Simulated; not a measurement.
## BaGaGeH: stiffness from a series of strains

```xyz
4
Lattice="4.3758 0.0000 0.0000 -2.1879 3.7896 0.0000 0.0000 0.0000 5.2687" Properties=species:S:1:pos:R:3 pbc="T T T"
Ba    0.0000    2.5264    0.0000
Ga    0.0000    0.0000    2.9009
Ge    2.1879    1.2632    2.3514
H     0.0000    0.0000    4.6523
```

Atom numbers follow the list: Ba1, Ga2, Ge3, H4.

The conventional cell has a = 4.376 Å, b = 4.376 Å, c = 5.269 Å, α = 90.00°, β = 90.00°, γ = 120.00°. Ba (atom 1) is surrounded by 3 H at 2.60 Å. Ga (atom 2) has 1 H at 1.75 Å as nearest neighbours. Ge (atom 3) is surrounded by 3 Ga at 2.59 Å. Around H (atom 4) lie 1 Ga at 1.75 Å.

The geometry is COD entry 4124024, unchecked; take it as a test cell.

No spin–orbit coupling, which matters for the heavy atoms here.

Method: DFT, PBEsol, all-electron LAPW, scalar-relativistic.

Settings: a Γ-centred 8×8×6 k mesh, Fermi–Dirac smearing of 0.02 eV, basis error target 1 meV/atom, no spin polarisation.

The strain is applied along the Cartesian axes of the cell as listed (γ is the engineering shear, twice εxy = εyz = εzx). Fractional coordinates are held (clamped ions).

σ is the change of stress from the unstrained cell, whose pressure is -2.72 GPa (positive in compression); in σ tension is positive, so slopes are stress–strain coefficients at that pressure.

Only quantities that a quadratic follows smoothly over the whole series are listed; rougher ones are left out.

```csv
γ,σxy (GPa),σyz (GPa)
-0.0200,-0.57,-0.71
-0.0100,-0.28,-0.35
0.0000,0.00,0.00
0.0200,0.57,0.69
```

Question: Fit the series and read off the stiffness at zero strain.

Answer: Least-squares fits y = p0 + p1 x + p2 x² to the rows give σxy (GPa): p1 = 28.5, p2 = -4.5; σyz (GPa): p1 = 35, p2 = -27.

Question: One run, at γ = 0.0100, is withheld. Predict its row.

Answer: The fits give 0.29, 0.35; the run gave 0.29, 0.35.

Run times: 5 timed runs behind this (inputs of 4 atoms) took 2.9 to 4.9 min of wall time each (median 4.3 min), on one thread of Arm Neoverse V2 or Intel Xeon 6975P-C (Granite Rapids). Launch command: `dft run input.yaml --threads 1 --pin off --max-ram 4096MiB --backend cpu --events-out ev --progress --plain --runs-dir out`. The hosts were shared, so the times are rough. The program was a development build.
